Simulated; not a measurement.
# SiO2 (Ima2)

These are results of DFT r2SCAN, scalar-relativistic, plane waves, PAW, not measurements.

Cutoff 500 eV; k points 6×6×6 on the computed 12-atom cell (Γ-centred); Gaussian smearing, width 0.02 eV; no spin polarisation.

The structure is relaxed at this level of theory with its symmetry kept. This form isn't the usual stable structure of the compound.

```
Si O
1.0
    -4.92049    4.27089    2.55170
     4.92049   -4.27089    2.55170
     4.92049    4.27089   -2.55170
Si O
4 8
Direct
  0.85028 0.59250 0.44201
  0.15049 0.40827 0.55799
  0.85028 0.90827 0.75778
  0.15049 0.09250 0.24222
  0.92273 0.76850 0.27220
  0.49631 0.65053 0.72780
  0.92273 0.15053 0.65422
  0.49631 0.26850 0.34578
  0.92332 0.77360 0.64972
  0.12387 0.27360 0.35028
  0.06203 0.56203 0.50000
  0.06203 0.06203 0.00000
```

Task: Formation energy from the elements' standard states (uncorrected)?

Result: -3.005 eV/atom.

Task: Generalised Kohn–Sham band gap?

Result: 6.45 eV, indirect from (0.188, 0.448, -0.448) to Γ.

Task: Löwdin character of the top 1 eV of the valence band?

Result: O 2p 97 %.

Task: Electron masses at the edge by Cartesian direction of the standard setting (m_e; degenerate bands sorted by energy; no spin-orbit coupling)?

Result: x: 0.61; y: 0.62; z: 0.58.

Task: Hole masses at the edge by Cartesian direction of the standard setting (m_e; degenerate bands sorted by energy; no spin-orbit coupling)?

Result: x: 1.8; y: 11; z: 9.1.

Cost: 3 runs of about 18 core-minutes in all, on Arm Neoverse V1 (shared hosts).